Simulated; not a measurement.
## Debugging a calculation of Al₂Ru

Intended: Al₂Ru, r2SCAN, plane waves and PAW. The input:

```yaml
crystal:
  lattice:
    - [0.0, 3.9898374997, 4.3915250777]
    - [2.3524746913, 0.0, 4.3915250777]
    - [2.3524746913, 3.9898374997, 0.0]
  atoms:
    - { symbol: Al, position: [0.07906103, 0.42093897, 0.07906103] }
    - { symbol: Al, position: [0.42093897, 0.07906103, 0.42093897] }
    - { symbol: Al, position: [0.17093897, 0.82906103, 0.17093897] }
    - { symbol: Al, position: [0.82906103, 0.17093897, 0.82906103] }
    - { symbol: Ru, position: [0.75, 0.75, 0.75] }
    - { symbol: Ru, position: [0.5, 0.5, 0.5] }
basis:
  ecutwfc: 500
kpoints:
  mp_grid: { grid: [10, 10, 10] }
hamiltonian:
  xc: r2scan
scf:
  occupations: { method: gaussian, width: 0.01 }
output:
  forces: true
  stress: true
  eigenvalues: true
magnetization:
  spin_orbit: true
```

Command:

```bash
dft run input.yaml --threads 1 --pin off --max-ram 2560MiB --backend cpu --events-out ev --progress --plain --runs-dir out
```

The program printed:

```text
Error: inconsistent input (magnetization.spin_orbit, magnetization.noncollinear): true requires noncollinear: true — spin–orbit coupling acts on 2-spinor wavefunctions; set both flags
```

Task: What is wrong, and how is it cured?

Result: The fault is spin-orbit coupling without non-collinear spin. The coupling acts on two-component spinors. The cure is the spin-orbit key removed, as no coupling was intended (to keep it, non-collinear spin must be switched on).

Mended input, as a difference:

```diff
-magnetization:
-  spin_orbit: true
```

Result of the mended run: a pressure of 0.04 GPa, a gap on the mesh of 0.17 eV.

The mended run took 81 s on 1 thread of Oxide Virtual Turin-like Processor (Zen 5), on a shared host, peak memory 0.94 GiB.